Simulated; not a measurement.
ZrRu2, a database entry at a rescaled volume

```xyz
12
Lattice="5.2042 0.0000 0.0000 -2.6021 4.5070 0.0000 0.0000 0.0000 8.6136" Properties=species:S:1:pos:R:3 pbc="T T T"
Zr   -0.0003    3.0048    0.4996
Zr    2.6018    1.5022    4.8064
Zr   -0.0003    3.0048    3.8072
Zr    2.6021    1.5026    8.1140
Ru    2.6021    3.0016    2.1534
Ru   -1.2984    3.7543    6.4602
Ru    1.3037    0.7527    2.1534
Ru    0.0000    1.5053    6.4602
Ru    3.9006    0.7527    2.1534
Ru    1.2985    3.7543    6.4602
Ru    0.0000    0.0000    0.0000
Ru    0.0000    0.0000    4.3068
```

Level: r2SCAN, no spin polarisation; 500 eV; 8×8×4 Γ-centred mesh; fermi-dirac occupations (width 0.1 eV); the program, fixed geometry.

**Question.** Is the cell too large or too small?

**Answer.** The pressure is -5.9 GPa (compression positive), so with the atoms held at these fractions the cell would first shrink.

**Question.** Describe some of the short contacts.

**Answer.** Ru–Ru at 2.60 Å: least valence density 0.45 e/Å³ and ELF 0.29 there. Zr–Ru at 3.05 Å: least valence density 0.22 e/Å³ and ELF 0.24 there. Zr–Zr at 3.17 Å: least valence density 0.14 e/Å³ and ELF 0.11 there. These are pseudo-fields; inside the PAW spheres they differ from the all-electron ones.

**Question.** What happens at the Fermi level?

**Answer.** It is a metal, with about 13 states/eV a cell as the mean within 0.25 eV of the Fermi level, mostly Ru d (73 %) and Zr d (21 %).

**Question.** Which element gives electrons and which takes them?

**Answer.** Bader charges in e: Zr +1.59, Ru -0.80. In the mean Zr gives up most and Ru takes most.

**Question.** What is the formation energy?

**Answer.** -0.37 eV an atom against the elements' usual phases (free molecules for gases, crystals otherwise, with no correction for O₂ or N₂), so it is bound against them; other compounds may still compete. Relaxing would lower it.

**Question.** Which atom feels the largest force, and which way?

**Answer.** The largest is on Ru6 (and as large on other atoms): 0.77 eV/Å, components (0.67, -0.39, 0.00). It makes 30° with the line to a nearest neighbour, Ru8 at 2.60 Å, pointing towards it.

Origin: a database entry at a rescaled volume.

Cost: the run behind this (12 atoms in its input) took 2.8 min of wall time on one thread (processor not recorded). The program was a development build.
